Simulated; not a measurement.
**CuO (Cccm): electronic heat capacity and spin susceptibility from the density of states**

The calculation used an electronic-structure code, DFT PBE, scalar-relativistic, plane waves, PAW.

Settings: cutoff 420 eV, Γ-centred mesh 14×14×8 on the computed 4-atom cell, Gaussian smearing of 0.10 eV; no spin polarisation.

Relaxed cell: Cccm, a = 4.164 Å, b = 4.176 Å, c = 5.151 Å, α = 90.00°, β = 90.00°, γ = 90.00°, 4 atoms in the primitive cell. This form isn't the usual stable structure of the compound.

The density of states at the Fermi level is 2.177 states/eV in the cell of 4 atoms (2 formula units; both spins, tetrahedra on a 21×21×12 mesh).

Q: What Sommerfeld coefficient and Pauli susceptibility does this give?

A: Per formula unit N(E_F) = 1.089 states/eV. γ = (π²/3) k_B² N(E_F) N_A = 2.357 mJ/(mol K²) per state/eV, so γ = 2.6 mJ/(mol K²), a mole of formula units. χ_P = μ_B² N(E_F) N_A = 3.23×10⁻⁵ emu/mol per state/eV gives 3.5×10⁻⁵ emu/mol. This is the bare band result: a measured γ of the same phase is as a rule larger by a factor 1 + λ from phonons and spin fluctuations, the spin part of χ is larger by the Stoner factor, and a measured χ also holds orbital and core terms. N(E_F) at one energy is sensitive to the mesh where the density of states has sharp peaks.

Spin polarisation was left out, and a magnetic state may lie lower.

A ferromagnetic start lost its moments in a first run, so spin was left out; other magnetic orders weren't tried.

Cost: 1 run of about 1.9 core-minutes, on Arm Neoverse V1 (shared hosts).